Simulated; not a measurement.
Crystal: NbW.

```
W Nb
1.0
     1.61743   -2.27363    0.00000
     1.61743    2.27363    0.00000
     0.00000    0.00000    4.59849
W Nb
1 1
Direct
  0.50000 0.50000 0.50000
  0.00000 0.00000 0.00000
```

The cell comes from a database or a generator and needn't be the stable form of this composition.

| Property | Result |
| --- | --- |
| Program | unnamed code |
| Task | relaxation of cell and atoms |
| Functional | PBEsol |
| Potentials or basis | all-electron LAPW, scalar-relativistic |
| Basis error allowed | 0.001 eV/atom |
| k mesh | 10 × 10 × 6 |
| Occupations | fermi-dirac, width 0.05 eV |
| Spin | no spin polarisation |

At the start: volume 16.91 Å³/atom.

Problem. Where does the relaxation end?

Solution. Over 6 steps the energy falls by 10.3 meV/atom and the volume is 16.43 Å³/atom (-2.8 %); space group Cmmm (No. 65, to 0.05 Å).

The path:
```
step  energy change (eV)  largest force (eV/Å)  volume (Å³)
   1              0.0000                0.0000        33.82
   2             -0.0203                0.0000        32.98
   3             -0.0206                0.0000        32.86
   4             -0.0206                0.0000        32.87
   5             -0.0206                0.0000        32.87
   6             -0.0206                0.0000        32.87
```

Final structure:
```
W Nb
1.0
     1.59999   -2.25574    0.00000
     1.59999    2.25574    0.00000
     0.00000    0.00000    4.55345
W Nb
1 1
Direct
  0.50000 0.50000 0.50000
  0.00000 0.00000 0.00000
```

Run time: the PBEsol cell relaxation behind this (2 atoms in its input) took 7.2 min of wall time on one thread of Intel Xeon at 2.5 GHz (Skylake/Cascade Lake), with a peak memory of 0.69 GiB. Launch command: `dft run input.yaml --threads 1 --pin off --max-ram 3072MiB --backend cpu --events-out ev --progress --plain --runs-dir out`. The host was shared, so the time is rough. The program was a development build.
